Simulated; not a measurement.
Debugging a formation energy from the elements of RbCl and its elements (Python API).

The script reads `rbcl_rbcl.vasp`:
```text
RbCl
1.0
   0.00000000    3.27400000    3.27400000
   3.27400000    0.00000000    3.27400000
   3.27400000    3.27400000    0.00000000
Rb Cl
1 1
Direct
   0.00000000    0.00000000    0.00000000
   0.50000000    0.50000000    0.50000000
```

The script reads `rbcl_rb.xyz`:
```text
1
Lattice="-2.8025 2.8025 2.8025 2.8025 -2.8025 2.8025 2.8025 2.8025 -2.8025" Properties=species:S:1:pos:R:3 pbc="T T T"
Rb    0.00000000    0.00000000    0.00000000
```

`rbcl_cl.vasp`
```text
Cl
1.0
   3.14500000   -2.25000000    0.00000000
   3.14500000    2.25000000    0.00000000
   0.00000000    0.00000000    8.21000000
Cl
4
Direct
   0.87000000    0.13000000    0.10000000
   0.63000000    0.37000000    0.60000000
   0.13000000    0.87000000    0.90000000
   0.37000000    0.63000000    0.40000000
```

The script, `run_formation.py`:
```python
'''Heat of formation of RbCl at zero temperature, after relaxing cells and atoms.'''

from collections import Counter

import dft as az
from ase.io import read
import numpy as np

FUNCTIONAL = 'lda'
CUTOFF_EV = 550
K_SPACING = 0.15
OCCUPATIONS = 'fermi_dirac'
SIGMA = 0.05


def ground_state(name, crystal):
    calc = crystal.calculation()
    calc = calc.functional(FUNCTIONAL)
    calc = calc.basis(CUTOFF_EV)
    calc = calc.kpoints(spacing=K_SPACING)
    calc = calc.occupations(OCCUPATIONS, width=SIGMA)
    calc = calc.stress()
    calc = calc.relax(force_tolerance=0.01, max_steps=30, cell=True)
    return calc.run(threads=1)


def counts(outcome):
    return Counter(site.symbol for site in outcome.lattice.sites)

def formation_energy(outcome, mu):
    n = counts(outcome)
    return (outcome.report['energy_sigma0_ev'] - sum(k * mu[element] for element, k in n.items())) / sum(n.values())


def volume_per_atom(outcome):
    return abs(np.linalg.det(outcome.lattice.cell_ang)) / len(outcome.lattice.sites)

phases = {}
atoms = read('rbcl_rbcl.vasp', format='vasp')
rbcl = az.Crystal.from_ase(atoms)
phases['RbCl'] = rbcl
rb = az.Crystal.from_extxyz('rbcl_rb.xyz')
phases['Rb'] = rb
atoms = read('rbcl_cl.vasp', format='vasp')
cl = az.Crystal.from_ase(atoms)
phases['Cl'] = cl

done = {name: ground_state(name, crystal) for name, crystal in phases.items()}

# chemical potentials of the elements at zero temperature
references = {'Rb': 'Rb', 'Cl': 'Cl'}
mu = {element: done[name].report()['energy_sigma0_ev'] / len(done[name].lattice.sites) for element, name in references.items()}

target = done['RbCl']
heat = formation_energy(target, mu)
for element, value in mu.items():
    print(f'mu({element}) = {value:.4f} eV from {references[element]}, {volume_per_atom(done[references[element]]):.2f} A^3/atom')
print(f'formation energy of RbCl: {heat:.4f} eV/atom = {96.4853 * heat:.1f} kJ/mol of atoms')
```

Output of `python run_formation.py`:
```text
Traceback (most recent call last):
  File "run_formation.py", line 52, in <module>
    mu = {element: done[name].report()['energy_sigma0_ev'] / len(done[name].lattice.sites) for element, name in references.items()}
                   ~~~~~~~~~~~~~~~~~^^
TypeError: 'dict' object is not callable
```

Why does it end like this?

The fault: report is a dict, not a method. The change:

```diff
--- before
+++ after
@@ -51,3 +51,3 @@
 references = {'Rb': 'Rb', 'Cl': 'Cl'}
-mu = {element: done[name].report()['energy_sigma0_ev'] / len(done[name].lattice.sites) for element, name in references.items()}
+mu = {element: done[name].report['energy_sigma0_ev'] / len(done[name].lattice.sites) for element, name in references.items()}
```

The mended script runs so:

Running `python run_formation.py` prints:
```text
mu(Rb) = -3170.7584 eV from Rb, 77.82 A^3/atom
mu(Cl) = -1044.0600 eV from Cl, 22.38 A^3/atom
formation energy of RbCl: -1.9685 eV/atom = -189.9 kJ/mol of atoms
```

Caveats:
- Total energies depend on the potentials; only differences at equal settings carry meaning.
- The cells come from databases of deposited and of computed structures, and not all need be stable phases.
- The compound is the structure given, not necessarily its lowest; energies are at zero temperature, with no correction for gases. A semilocal functional's error on such energies is often 0.05 to 0.1 eV an atom, and 0.1 to 0.3 eV against gases such as O2 or F2.
- Timing: 4.5 min on 1 thread of Arm Neoverse V2, on a shared host, peak memory 0.81 GiB.
